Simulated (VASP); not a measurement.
Be3N2:

```
Be N
1.0
     2.83895    0.00000    0.00000
    -1.41947    2.45860    0.00000
     0.00000    0.00000    9.71705
Be N
6 4
Cartesian
  0.0000 1.6391 0.7603
  1.4195 0.8195 5.6188
  1.4195 0.8195 8.9568
  0.0000 1.6391 4.0983
  -1.4195 2.4586 2.4293
  0.0000 0.0000 7.2878
  0.0000 0.0000 0.0000
  0.0000 0.0000 4.8585
  0.0000 1.6391 2.4293
  1.4195 0.8195 7.2878
```

The cell comes from a database or a generator and needn't be the stable form of this composition.

Base run:

* Program: VASP 6.6.1
* Functional: TB-mBJ
* Potentials or basis: VASP PAW PBE potentials, release 64 (Be, N)
* Cutoff: 520 eV
* k mesh: 9 × 9 × 2
* Occupations: gaussian, width 0.02 eV
* Spin: no spin polarisation

Its results: band gap on the k mesh 5.05 eV, indirect (least direct gap 6.31 eV).

**Question.** The run is repeated on the same cell with these changes: functional from TB-mBJ to PBEsol; further incar settings from ALGO = Normal; EDIFF = 1e-07; NBANDS = 27 to ALGO = Fast; EDIFF = 1e-07; NBANDS = 27. What comes out?

**Answer.** Band gap on the k mesh 3.39 eV, indirect (least direct gap 4.71 eV).

Caveats: the mesh misses the band edges, which the band path finds closer together.

Wall-clock times with 10 atoms in the input: PBEsol band structure, 81 s; TB-mBJ band structure, 4.6 min. They ran on one MPI rank of Intel Xeon 6975P-C (Granite Rapids). Launch command: `mpirun -np 1 vasp_std > vasp.out`. The times give a sense of scale, and aren't a controlled comparison. The hosts were shared with other jobs.
